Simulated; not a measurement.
**CuI (F-43m)**

Level of theory: DFT PBE, scalar-relativistic, plane waves, PAW.

Cutoff 420 eV; k points 8×8×8 on the computed 2-atom cell (Γ-centred); Gaussian smearing, width 0.02 eV; no spin polarisation.

The structure is relaxed at this level of theory with its symmetry kept.

Space group F-43m (No. 216). a = 6.078 Å, b = 6.078 Å, c = 6.078 Å, α = 90.00°, β = 90.00°, γ = 90.00°
```csv
atom,site,symmetry,x,y,z
Cu,4d,-43m,0.2500,0.2500,0.7500
I,4a,-43m,0.0000,0.0000,0.0000
```

| Item | Value |
| --- | --- |
| Space group | F-43m (No. 216) |
| Volume per atom | 28.07 Å³ |
| Formation energy from the elements' standard states (uncorrected) | -0.142 eV/atom |
| Kohn–Sham band gap | 1.10 eV, direct at Γ |
| Löwdin character of the top 1 eV of the valence band | Cu 3d 66 %, I 5p 31 % |
| Löwdin character of the lowest 1 eV of the conduction band | Cu 4s 65 %, I 5s 15 %, I 5p 15 % |
| Electron masses at the edge by Cartesian direction of the standard setting (m_e; degenerate bands sorted by energy; no spin-orbit coupling) | x: 0.15; y: 0.15; z: 0.15 |
| Hole masses at the edge by Cartesian direction of the standard setting (m_e; degenerate bands sorted by energy; no spin-orbit coupling) | x: 0.75, 0.75, 0.22; y: 0.75, 0.75, 0.22; z: 0.75, 0.75, 0.22 |
| Bulk modulus | 39 GPa |
| Its pressure derivative | 5.3 |
| Bader charges (e) | Cu (1 in the cell) 0.31, I (1 in the cell) -0.31 |

Spin-orbit coupling is left out, which matters for the bands of heavy elements.

A ferromagnetic start lost its moments in a first run, so spin was left out; other magnetic orders weren't tried.

Time and hardware: 9 of the runs behind this took 5.4 to 58 s of wall time each (median 6.4 s), on 1 to 2 threads of Intel Xeon Platinum 8259CL (Skylake/Cascade Lake) or Intel Xeon at 2.5 GHz (Skylake/Cascade Lake), where recorded. Among them: PBE single point (5 runs), 6.1 to 58 s each on one thread; PBE cell relaxation, 12 s on 2 threads. Each time covers all that its run computed. Some hosts were shared, so the times are rough. The program was a development build.
